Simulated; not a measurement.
## MgF2 with Na replacing Mg: do the settings matter for the field gradients?

Cell: a supercell of MgF2 (rutile type, P4_2/mnm) built from a structure deposited in the COD, with all atoms left at the host's positions.

```cif
data_NaMg11F24
_symmetry_space_group_name_H-M 'Pmmm'
_symmetry_Int_Tables_number 47
_cell_length_a 6.5407
_cell_length_b 6.5407
_cell_length_c 9.1560
_cell_angle_alpha 90.000
_cell_angle_beta 90.000
_cell_angle_gamma 90.000
loop_
_atom_site_label
_atom_site_type_symbol
_atom_site_symmetry_multiplicity
_atom_site_Wyckoff_symbol
_atom_site_fract_x
_atom_site_fract_y
_atom_site_fract_z
Na Na 1 a 0.0000 0.0000 0.0000
Mg2 Mg 2 q 0.0000 0.0000 0.3333
Mg4 Mg 1 f 0.5000 0.5000 0.0000
Mg5 Mg 2 t 0.5000 0.5000 0.3333
Mg7 Mg 2 s 0.5000 0.0000 0.1667
Mg8 Mg 1 d 0.5000 0.0000 0.5000
Mg10 Mg 2 r 0.0000 0.5000 0.1667
Mg11 Mg 1 g 0.0000 0.5000 0.5000
F13 F 2 i 0.3030 0.0000 0.0000
F14 F 4 w 0.3030 0.0000 0.3333
F16 F 2 k 0.8030 0.5000 0.0000
F17 F 4 x 0.8030 0.5000 0.3333
F19 F 4 v 0.5000 0.3030 0.1667
F20 F 2 p 0.5000 0.3030 0.5000
F22 F 4 u 0.0000 0.8030 0.1667
F23 F 2 n 0.0000 0.8030 0.5000
```

One atom of each set is listed.

Reference run. Level of theory: DFT, PBE, plane waves and PAW, scalar-relativistic, collinear spin, 420 eV cutoff, Γ-centred 3×3×2 k-points, Fermi–Dirac smearing 0.01 eV. Start moments as typed (μB): 1 on each Na, none on the rest.

Task: The input is changed as follows: `kpoints.mp_grid.grid`: [3, 3, 2] → [4, 4, 3]; `total_charge`: not typed → -1. What happens to V_zz (10²¹ V/m²) and η?

Result: 

| site | V_zz reference | η reference | V_zz changed | η changed |
| --- | --- | --- | --- | --- |
| Na | 0.65 | 0.52 | 0.84 | 0.18 |
| Mg2 | 0.67 | 0.61 | -0.64 | 0.76 |
| Mg4 | 0.74 | 0.19 | 0.78 | 0.15 |
| Mg7 | 0.70 | 0.58 | -0.69 | 0.67 |
| Mg8 | 0.72 | 0.30 | 0.65 | 0.81 |
| Mg10 | 0.89 | 0.26 | 1.10 | 0.86 |
| F13 | 1.85 | 0.45 | 3.90 | 0.57 |
| F16 | -3.70 | 0.48 | -5.63 | 0.28 |
| F17 | -4.40 | 0.38 | -5.05 | 0.39 |
| F19 | -4.41 | 0.37 | -5.11 | 0.27 |
| F22 | -4.68 | 0.48 | 4.52 | 0.45 |
| F23 | -4.60 | 0.41 | -4.58 | 0.54 |

The largest change of V_zz along a kept axis is on F16, from -3.70 to -5.63. The whole tensor moves most on F22, by 6.75 along its most changed direction. In per cent, |V_zz| changes by -1 to +52 on F (all sites that start above 2, bar those whose gradient vanishes or changes sign or whose main axis turns by over 40°). Where |V_zz| stays above 0.1 and the axes keep their order, η moves most on Mg10, from 0.26 to 0.86. On Mg4, Na V_xx and V_yy change places (or their axes turn by over 50°), so the two values of η hide a larger change. On F22, F13, Mg7, Mg2 the largest principal value lies along another axis in the second run, so the two V_zz can't be compared directly. The table leaves out 4 of the 16 sites, with |V_zz| up to 4.87; their tensors move by 0.40 at most along any direction. The statements above cover all sites. The changed cell holds a charge of -1 on a uniform background, so it isn't the same centre. The changed run opens a gap. The absolute magnetisation of the cell goes from 1.1 to 0.0 μB. SCF iterations: 25 and 13. New warnings: seeded moment not kept.

On the reference run: The defect repeats with the cell of 36 atoms, so it feels its images: sites between two images don't show the values beside a lone defect, and zeros or small values of η there can come from the images' arrangement. F and Mg carry a gradient in the pure host already, so the values there aren't the defect's effect alone. The defect cell has no gap above 0.1 eV on its mesh, so the values can hang on the smearing and the k-mesh. The cell keeps the host's lattice, where the PBE pressure is 7 GPa. The run lost most of its start moments on Na; a state with other moments may lie lower. The neighbours have not yet relaxed around the defect (largest force 1.6 eV/Å), so a real crystal will differ.

Timing: of two timed runs behind this (inputs of 36 atoms), the shorter took 28 s of wall time and the longer 46 s, on 4 threads of Intel Xeon 6975P-C (Granite Rapids). Launch command: `dft run input.yaml --threads 4 --pin off --max-ram 8192MiB --backend cpu --events-out ev --progress --plain --runs-dir out`. The machines were shared, so the times are rough. The program was a development build.
